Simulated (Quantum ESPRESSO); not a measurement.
# NaFeO2 (R-3m) in Quantum ESPRESSO: reference runs

How does NaFeO2 come out in PBEsol? The cell is run as given.

Program: Quantum ESPRESSO 7.5. These are calculated values, not measurements. Logs are shortened: lines on timing, memory, paths and dates and some standing lists are left out, and cuts for length are marked.

### Step 1. The crystal as given

Symmetry: R-3m, No. 166, trigonal system. The conventional cell has a = 3.018 Å, b = 3.018 Å, c = 16.011 Å, α = 90.00°, β = 90.00°, γ = 120.00°. Fe (site symmetry -3m) has 6 O at 2.06 Å as nearest neighbours. Na (site symmetry -3m) has 6 O at 2.35 Å as nearest neighbours. Around O (site symmetry 3m) lie 3 Fe at 2.06 Å and 3 Na at 2.35 Å.

The cell is a database's computed one.

### Step 2. Single point, PBEsol, collinear spin, ferromagnetic start

Input file pw.in:

```
&CONTROL
  calculation = 'scf'
  prefix = 'pwscf'
  outdir = './tmp'
  pseudo_dir = './pseudo'
  tprnfor = .true.
  tstress = .true.
  disk_io = 'low'
/
&SYSTEM
  ibrav = 0
  celldm(1) = 8
  nat = 4
  ntyp = 3
  ecutwfc = 56
  ecutrho = 448
  nbnd = 30
  occupations = 'smearing'
  smearing = 'fd'
  degauss = 0.00367493
  nspin = 2
  starting_magnetization(1) = 0.1875
  starting_magnetization(2) = 0
  starting_magnetization(3) = 0
/
&ELECTRONS
  conv_thr = 8d-10
  electron_maxstep = 120
  mixing_beta = 0.3
/
ATOMIC_SPECIES
Fe    55.8450 fe_pbesol_v1.5.uspp.F.UPF
Na    22.9898 na_pbesol_v1.5.uspp.F.UPF
O     15.9990 o_pbesol_v1.2.uspp.F.UPF
CELL_PARAMETERS alat
  0.3564502976293   0.2057966752795   1.2606964659090
 -0.3564502976293   0.2057966752795   1.2606964659090
  0.0000000000000  -0.4115933505826   1.2606964659090
ATOMIC_POSITIONS crystal
Fe     0.5000000000    0.5000000000    0.5000000000
Na     0.0000000000    0.0000000000    0.0000000000
O      0.2348611600    0.2348611600    0.2348611600
O      0.7651388400    0.7651388400    0.7651388400
K_POINTS automatic
10 10 10 0 0 0
```

Input file pp_density.in:

```
&INPUTPP
  prefix = 'pwscf'
  outdir = './tmp'
  filplot = 'density.dat'
  plot_num = 0
/
&PLOT
  nfile = 1
  filepp(1) = 'density.dat'
  iflag = 3
  output_format = 6
  fileout = 'density.cube'
/
```

Input file pp_potential.in:

```
&INPUTPP
  prefix = 'pwscf'
  outdir = './tmp'
  filplot = 'potential.dat'
  plot_num = 11
/
&PLOT
  nfile = 1
  filepp(1) = 'potential.dat'
  iflag = 3
  output_format = 6
  fileout = 'potential.cube'
/
```

Input file pp_spin.in:

```
&INPUTPP
  prefix = 'pwscf'
  outdir = './tmp'
  filplot = 'spin.dat'
  plot_num = 6
/
&PLOT
  nfile = 1
  filepp(1) = 'spin.dat'
  iflag = 3
  output_format = 6
  fileout = 'spin.cube'
/
```

Potentials or basis: GBRV 1.5 PBEsol.

Run with:

```bash
> OMP_NUM_THREADS=1 mpirun -n 2 pw.x -nk 2 -in pw.in > pw.out
> OMP_NUM_THREADS=1 mpirun -n 1 pp.x -in pp_density.in > pp_density.out
> OMP_NUM_THREADS=1 mpirun -n 1 pp.x -in pp_potential.in > pp_potential.out
> OMP_NUM_THREADS=1 mpirun -n 1 pp.x -in pp_spin.in > pp_spin.out
```

pw.out:

```text
This program is part of the open-source Quantum ESPRESSO suite
     for quantum simulation of materials; please cite
[... 13 lines left out ...]
     --------------------
     sticks:   dense  smooth     PW     G-vecs:    dense   smooth      PW
     Sum        2079    1041    347                45445    16111    3099

     Using Slab Decomposition

     bravais-lattice index     =            0
     lattice parameter (alat)  =       8.0000  a.u.
     unit-cell volume          =     284.0986 (a.u.)^3
     number of atoms/cell      =            4
     number of atomic types    =            3
     number of electrons       =        37.00
     number of Kohn-Sham states=           30
     kinetic-energy cutoff     =      56.0000  Ry
     charge density cutoff     =     448.0000  Ry
     scf convergence threshold =      8.0E-10
     mixing beta               =       0.3000
     number of iterations used =            8  plain     mixing
     Exchange-correlation= SLA  PW   PSX  PSC
                           (   1   4  10   8   0   0   0)

     celldm(1)=   8.000000  celldm(2)=   0.000000  celldm(3)=   0.000000
     celldm(4)=   0.000000  celldm(5)=   0.000000  celldm(6)=   0.000000

     crystal axes: (cart. coord. in units of alat)
               a(1) = (   0.356450   0.205797   1.260696 )
               a(2) = (  -0.356450   0.205797   1.260696 )
               a(3) = (   0.000000  -0.411593   1.260696 )

     reciprocal axes: (cart. coord. in units 2 pi/alat)
               b(1) = (  1.402720  0.809861  0.264404 )
               b(2) = ( -1.402720  0.809861  0.264404 )
               b(3) = (  0.000000 -1.619722  0.264404 )

     PseudoPot. # 1 for Fe read from file:
     fe_pbesol_v1.5.uspp.F.UPF
     Pseudo is Ultrasoft + core correction, Zval = 16.0
     Generated by new atomic code, or converted to UPF format
     Using radial grid of  861 points,  6 beta functions with:
                l(1) =   0
                l(2) =   0
                l(3) =   1
                l(4) =   1
                l(5) =   2
                l(6) =   2
     Q(r) pseudized with  8 coefficients,  rinner =    1.000   1.000   1.000
                                                       1.000   1.000

     PseudoPot. # 2 for Na read from file:
     na_pbesol_v1.5.uspp.F.UPF
     Pseudo is Ultrasoft, Zval =  9.0
     Generated by new atomic code, or converted to UPF format
     Using radial grid of  819 points,  5 beta functions with:
                l(1) =   0
                l(2) =   0
                l(3) =   1
                l(4) =   1
                l(5) =   2
     Q(r) pseudized with  8 coefficients,  rinner =    1.250   1.250   1.250
                                                       1.250   1.250

     PseudoPot. # 3 for O  read from file:
     o_pbesol_v1.2.uspp.F.UPF
     Pseudo is Ultrasoft + core correction, Zval =  6.0
     Generated by new atomic code, or converted to UPF format
     Using radial grid of  737 points,  5 beta functions with:
                l(1) =   0
                l(2) =   0
                l(3) =   1
                l(4) =   1
                l(5) =   2
     Q(r) pseudized with  8 coefficients,  rinner =    0.900   0.900   0.900
                                                       0.900   0.900

     atomic species   valence    mass     pseudopotential
     Fe               16.00    55.84500     Fe( 1.00)
     Na                9.00    22.98980     Na( 1.00)
     O                 6.00    15.99900     O ( 1.00)

     Starting magnetic structure
     atomic species   magnetization
     Fe              0.188
     Na              0.000
     O               0.000

     12 Sym. Ops., with inversion, found

   Cartesian axes

     site n.     atom                  positions (alat units)
         1        Fe     tau(   1) = (   0.0000000  -0.0000000   1.8910447  )
         2        Na     tau(   2) = (   0.0000000   0.0000000   0.0000000  )
         3        O      tau(   3) = (   0.0000000  -0.0000000   0.8882659  )
         4        O      tau(   4) = (  -0.0000000  -0.0000000   2.8938235  )

     number of k points=   116  Fermi-Dirac smearing, width (Ry)=  0.0037

     Number of k-points >= 100: set verbosity='high' to print them.

     Dense  grid:    45445 G-vectors     FFT dimensions: (  72,  72,  72)

     Smooth grid:    16111 G-vectors     FFT dimensions: (  54,  54,  54)

     Check: negative core charge=   -0.000019
     Generating pointlists ...
     new r_m :   0.2004 (alat units)  1.6029 (a.u.) for type    1
     new r_m :   0.2290 (alat units)  1.8318 (a.u.) for type    2
     new r_m :   0.2004 (alat units)  1.6029 (a.u.) for type    3

     Initial potential from superposition of free atoms

     starting charge      35.9936, renormalised to      37.0000
     Starting wfcs are   26 randomized atomic wfcs +    4 random wfcs

     Self-consistent Calculation

     iteration #  1     ecut=    56.00 Ry     beta= 0.30
     Davidson diagonalization with overlap
     ethr =  1.00E-02,  avg # of iterations =  5.3

     total energy              =    -409.85368986 Ry
     estimated scf accuracy    <       0.58358916 Ry

     total magnetization       =     3.77 Bohr mag/cell
     absolute magnetization    =     3.77 Bohr mag/cell

     iteration #  2     ecut=    56.00 Ry     beta= 0.30
     Davidson diagonalization with overlap
     ethr =  1.58E-03,  avg # of iterations =  1.7

     total energy              =    -409.83922710 Ry
     estimated scf accuracy    <       0.62728105 Ry

     total magnetization       =     2.19 Bohr mag/cell
     absolute magnetization    =     2.24 Bohr mag/cell

     iteration #  3     ecut=    56.00 Ry     beta= 0.30
     Davidson diagonalization with overlap
     ethr =  1.58E-03,  avg # of iterations =  1.2

     total energy              =    -409.91153948 Ry
     estimated scf accuracy    <       0.14675369 Ry

     total magnetization       =     3.83 Bohr mag/cell
     absolute magnetization    =     3.83 Bohr mag/cell

     iteration #  4     ecut=    56.00 Ry     beta= 0.30
     Davidson diagonalization with overlap
     ethr =  3.97E-04,  avg # of iterations =  2.2

     total energy              =    -409.92197165 Ry
     estimated scf accuracy    <       0.02407043 Ry

     total magnetization       =     3.77 Bohr mag/cell
     absolute magnetization    =     3.77 Bohr mag/cell

     iteration #  5     ecut=    56.00 Ry     beta= 0.30
     Davidson diagonalization with overlap
     ethr =  6.51E-05,  avg # of iterations =  2.3

     total energy              =    -409.92650972 Ry
     estimated scf accuracy    <       0.00935456 Ry

     total magnetization       =     3.98 Bohr mag/cell
     absolute magnetization    =     3.98 Bohr mag/cell

     iteration #  6     ecut=    56.00 Ry     beta= 0.30
     Davidson diagonalization with overlap
     ethr =  2.53E-05,  avg # of iterations =  2.1

     total energy              =    -409.92965159 Ry
     estimated scf accuracy    <       0.01981007 Ry

     total magnetization       =     4.34 Bohr mag/cell
     absolute magnetization    =     4.34 Bohr mag/cell

     iteration #  7     ecut=    56.00 Ry     beta= 0.30
     Davidson diagonalization with overlap
     ethr =  2.53E-05,  avg # of iterations =  1.0

     total energy              =    -409.92785277 Ry
     estimated scf accuracy    <       0.01076084 Ry

     total magnetization       =     4.55 Bohr mag/cell
     absolute magnetization    =     4.55 Bohr mag/cell

     iteration #  8     ecut=    56.00 Ry     beta= 0.30
     Davidson diagonalization with overlap
     ethr =  2.53E-05,  avg # of iterations =  2.0

     total energy              =    -409.93353502 Ry
     estimated scf accuracy    <       0.00205667 Ry

     total magnetization       =     4.89 Bohr mag/cell
     absolute magnetization    =     4.90 Bohr mag/cell

     iteration #  9     ecut=    56.00 Ry     beta= 0.30
     Davidson diagonalization with overlap
     ethr =  5.56E-06,  avg # of iterations =  2.2

     total energy              =    -409.93429293 Ry
     estimated scf accuracy    <       0.00071489 Ry

     total magnetization       =     4.82 Bohr mag/cell
     absolute magnetization    =     4.83 Bohr mag/cell

     iteration # 10     ecut=    56.00 Ry     beta= 0.30
     Davidson diagonalization with overlap
     ethr =  1.93E-06,  avg # of iterations =  2.2

     total energy              =    -409.93453350 Ry
     estimated scf accuracy    <       0.00003171 Ry

     total magnetization       =     4.88 Bohr mag/cell
     absolute magnetization    =     4.89 Bohr mag/cell

     iteration # 11     ecut=    56.00 Ry     beta= 0.30
     Davidson diagonalization with overlap
     ethr =  8.57E-08,  avg # of iterations =  2.0

     total energy              =    -409.93454300 Ry
     estimated scf accuracy    <       0.00000573 Ry

     total magnetization       =     4.89 Bohr mag/cell
     absolute magnetization    =     4.89 Bohr mag/cell

     iteration # 12     ecut=    56.00 Ry     beta= 0.30
     Davidson diagonalization with overlap
     ethr =  1.55E-08,  avg # of iterations =  1.0

     total energy              =    -409.93454441 Ry
     estimated scf accuracy    <       0.00000203 Ry

     total magnetization       =     4.89 Bohr mag/cell
     absolute magnetization    =     4.89 Bohr mag/cell

     iteration # 13     ecut=    56.00 Ry     beta= 0.30
     Davidson diagonalization with overlap
     ethr =  5.48E-09,  avg # of iterations =  2.0

     total energy              =    -409.93454499 Ry
     estimated scf accuracy    <       0.00000015 Ry

     total magnetization       =     4.89 Bohr mag/cell
     absolute magnetization    =     4.89 Bohr mag/cell

     iteration # 14     ecut=    56.00 Ry     beta= 0.30
     Davidson diagonalization with overlap
     ethr =  3.95E-10,  avg # of iterations =  1.9

     total energy              =    -409.93454509 Ry
     estimated scf accuracy    <       0.00000001 Ry

     total magnetization       =     4.89 Bohr mag/cell
     absolute magnetization    =     4.89 Bohr mag/cell

     iteration # 15     ecut=    56.00 Ry     beta= 0.30
     Davidson diagonalization with overlap
     ethr =  3.82E-11,  avg # of iterations =  2.0

     total energy              =    -409.93454514 Ry
     estimated scf accuracy    <       0.00000002 Ry

     total magnetization       =     4.89 Bohr mag/cell
     absolute magnetization    =     4.89 Bohr mag/cell

     iteration # 16     ecut=    56.00 Ry     beta= 0.30
     Davidson diagonalization with overlap
     ethr =  3.82E-11,  avg # of iterations =  2.0

     Magnetic moment per site  (integrated on atomic sphere of radius R)
     atom   1 (R=0.200)  charge= 13.1867  magn=  3.7855
     atom   2 (R=0.229)  charge=  8.0026  magn=  0.0089
     atom   3 (R=0.200)  charge=  5.5853  magn=  0.3617
     atom   4 (R=0.200)  charge=  5.5853  magn=  0.3617

     End of self-consistent calculation

     Number of k-points >= 100: set verbosity='high' to print the bands.

     the Fermi energy is     9.2334 ev

!    total energy              =    -409.93454518 Ry
     estimated scf accuracy    <          3.9E-10 Ry
     smearing contrib. (-TS)   =      -0.00087730 Ry
     internal energy E=F+TS    =    -409.93366788 Ry

     The total energy is F=E-TS. E is the sum of the following terms:
     one-electron contribution =    -242.66124456 Ry
     hartree contribution      =     137.89876854 Ry
     xc contribution           =     -57.59112056 Ry
     ewald contribution        =    -247.58007129 Ry

     total magnetization       =     4.89 Bohr mag/cell
     absolute magnetization    =     4.89 Bohr mag/cell

     convergence has been achieved in  16 iterations

     Forces acting on atoms (cartesian axes, Ry/au):

     atom    1 type  1   force =    -0.00000000    0.00000000    0.00000000
     atom    2 type  2   force =     0.00000000    0.00000000   -0.00000000
     atom    3 type  3   force =     0.00000000   -0.00000000   -0.00366084
     atom    4 type  3   force =    -0.00000000    0.00000000    0.00366084

     Total force =     0.005177     Total SCF correction =     0.000005

     Computing stress (Cartesian axis) and pressure

          total   stress  (Ry/bohr**3)                   (kbar)     P=        1.92
  -0.00001463   0.00000000  -0.00000000           -2.15        0.00       -0.00
  -0.00000000  -0.00001463  -0.00000000           -0.00       -2.15       -0.00
  -0.00000000  -0.00000000   0.00006833           -0.00       -0.00       10.05

=------------------------------------------------------------------------------=
   JOB DONE.
=------------------------------------------------------------------------------=
```

Run time: 11 min. Hardware: 2 MPI ranks of Arm Neoverse V1, shared host; peak memory 0.62 GiB.

What came out:

- Free energy: -5577.4436 eV
- Pressure: 0.2 GPa
- Largest force: 0.094 eV/Å
- Band gap on the k mesh: none (metal or under the smearing width)
- Net moment: 4.89 μB per cell
- Absolute moment: 4.89 μB per cell
- Site moments: Fe +3.79; Na +0.01; O +0.36 μB
- Valence electrons inside the program's atomic spheres: Fe 13.19; Na 8.00; O 5.59

Forces in eV/Å, atoms in the order of the input:
```
Fe   0.000  0.000  0.000
Na   0.000  0.000  0.000
O    0.000  0.000 -0.094
O    0.000  0.000  0.094
```

Stress tensor (GPa, compression positive):
```
-0.22  0.00  0.00
 0.00 -0.22  0.00
 0.00  0.00  1.01
```

Levels at points of the mesh, in eV from the Fermi level:
Spin up:
| k point | band 17 | band 18 | band 19 | band 20 | band 21 | band 22 | band 23 | band 24 | band 25 | band 26 |
| --- | --- | --- | --- | --- | --- | --- | --- | --- | --- | --- |
| (0.00, 0.00, 0.00) | -2.28 | -2.09 | -2.09 | 0.00 | 0.00 | 2.94 | 6.66 | 8.96 | 15.35 | 15.35 |
| (0.00, 0.00, -0.50) | -3.42 | -3.28 | -2.97 | -0.65 | -0.10 | 8.19 | 8.24 | 9.22 | 10.25 | 12.44 |
| (0.00, -0.50, -0.50) | -3.28 | -3.12 | -3.06 | -0.43 | -0.09 | 6.65 | 8.72 | 9.19 | 10.82 | 11.93 |
| (-0.50, -0.50, -0.50) | -2.59 | -2.16 | -2.16 | 0.06 | 0.06 | 5.01 | 5.21 | 8.68 | 14.21 | 15.19 |
Spin down:
| k point | band 12 | band 13 | band 14 | band 15 | band 16 | band 17 | band 18 | band 19 | band 20 | band 21 |
| --- | --- | --- | --- | --- | --- | --- | --- | --- | --- | --- |
| (0.00, 0.00, 0.00) | -3.84 | -3.84 | -1.64 | -1.42 | -1.42 | 0.16 | 0.16 | 0.80 | 2.73 | 2.73 |
| (0.00, 0.00, -0.50) | -4.70 | -3.57 | -3.55 | -2.81 | -2.62 | 0.05 | 0.81 | 0.98 | 2.42 | 2.72 |
| (0.00, -0.50, -0.50) | -4.78 | -3.55 | -3.28 | -2.62 | -2.49 | -0.10 | 0.81 | 0.97 | 2.57 | 2.74 |
| (-0.50, -0.50, -0.50) | -3.80 | -3.80 | -2.98 | -1.50 | -1.50 | 0.16 | 0.16 | 0.85 | 2.78 | 2.78 |

Caveat: a cell with one magnetic atom can't hold antiferromagnetic order, which such compounds often take; semilocal functionals often make such compounds metallic where correlation or magnetic order opens a gap, which also shifts bond lengths. With open d or f shells a metallic result of PBEsol can be an artefact of self-interaction; +U or a hybrid may open a gap.
